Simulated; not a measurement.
NMR crystallography of Li2O with nitrogen replacing O: given against relaxed positions

Start: a supercell of Li2O (antifluorite type, Fm-3m) built from a Materials Project structure (computed, not necessarily an observed phase), with all atoms left at the host's positions.

```cif
data_Li16NO7
_symmetry_space_group_name_H-M 'Fm-3m'
_symmetry_Int_Tables_number 225
_cell_length_a 9.3074
_cell_length_b 9.3074
_cell_length_c 9.3074
_cell_angle_alpha 90.000
_cell_angle_beta 90.000
_cell_angle_gamma 90.000
loop_
_atom_site_label
_atom_site_type_symbol
_atom_site_symmetry_multiplicity
_atom_site_Wyckoff_symbol
_atom_site_fract_x
_atom_site_fract_y
_atom_site_fract_z
Li1 Li 32 f 0.3750 0.3750 0.3750
Li4 Li 32 f 0.8750 0.6250 0.6250
N N 4 a 0.0000 0.0000 0.0000
O18 O 24 d 0.2500 0.2500 0.0000
O24 O 4 b 0.5000 0.5000 0.5000
```

One atom of each set is listed; the run and its k-mesh use a cell of 24 atoms with edges of 6.58, 6.58, 6.58 Å.

Level of theory: DFT, PBE, plane waves and PAW, scalar-relativistic, 420 eV cutoff, Γ-centred 4×4×4 k-points, Fermi–Dirac smearing 0.01 eV, cell charge -1.

The largest force at the start is 0.49 eV/Å. Relaxing the ions at fixed cell moves them by 0.050 Å at most (atom 8, Li) and 0.032 Å rms. End positions:

Li1 (0.3735, 0.3735, 0.3735)
Li4 (0.8781, 0.6219, 0.6219)
N (0.0000, 0.0000, 0.0000)
O18 (0.2500, 0.2500, 0.0000)
O24 (0.5000, 0.5000, 0.5000)

| site | moved (Å) | first shell before | first shell after | V_zz before (10²¹ V/m²) | η before |
| --- | --- | --- | --- | --- | --- |
| Li1 | 0.024 | 4 O at 2.02 Å | 4 O at 2.01–2.04 Å | 0.032 | 0.00 |
| Li4 | 0.050 | 3 O at 2.02 Å, 1 N at 2.02 Å | 1 N at 1.96 Å, 3 O at 2.03 Å; also 3 Li at 2.27 Å | -0.17 | 0.00 |
| N | 0.000 | 8 Li at 2.02 Å | 8 Li at 1.96 Å | 0.00 | – |
| O18 | 0.000 | 8 Li at 2.02 Å | 8 Li at 2.01–2.03 Å | -1.54 | 0.12 |

Question: What are V_zz and η after the relaxation?

Answer: 

```tsv
site	V_zz after	η after	change of V_zz
Li1	0.038	0.00	+0.01
Li4	-0.21	0.00	-0.04
N	0.00	–	0.00
O18	-0.90	0.29	+0.64
```

The largest change of V_zz is on O18, from -1.54 to -0.90. In per cent, |V_zz| changes by -41 on O (all sites that start above 0.5). Where |V_zz| stays above 0.1, η moves most on O18, from 0.12 to 0.29. Other sites without a gradient aren't listed.

The defect repeats with the cell of 24 atoms, so it feels its images: sites between two images don't show the values beside a lone defect, and zeros or small values of η there can come from the images' arrangement. A uniform background compensates the cell's charge. With these PAW files V_zz is typically within 2 to 3 % of all-electron values, but misses above 10 % occur on Li.
Before: The cell keeps the host's lattice, where the PBE pressure is -8 GPa (in a charged cell this depends on the convention for the mean potential). The neighbours have not yet relaxed around the defect (largest force 0.49 eV/Å), so a real crystal will differ.
After: The relaxation keeps the site symmetry m-3m of the start, so the impurity can't leave its site; a start off the site could end lower. The cell keeps the host's lattice, where the PBE pressure is -7 GPa (in a charged cell this depends on the convention for the mean potential).

Cost: of two timed runs behind this (inputs of 24 atoms), the shorter took 14 s of wall time and the longer 29 s, on one thread of Arm Neoverse V1. Launch command: `dft run input.yaml --threads 1 --pin off --max-ram 2560MiB --backend cpu --events-out ev --progress --plain --runs-dir out`. The machines were shared, so the times are rough. The program was a development build.
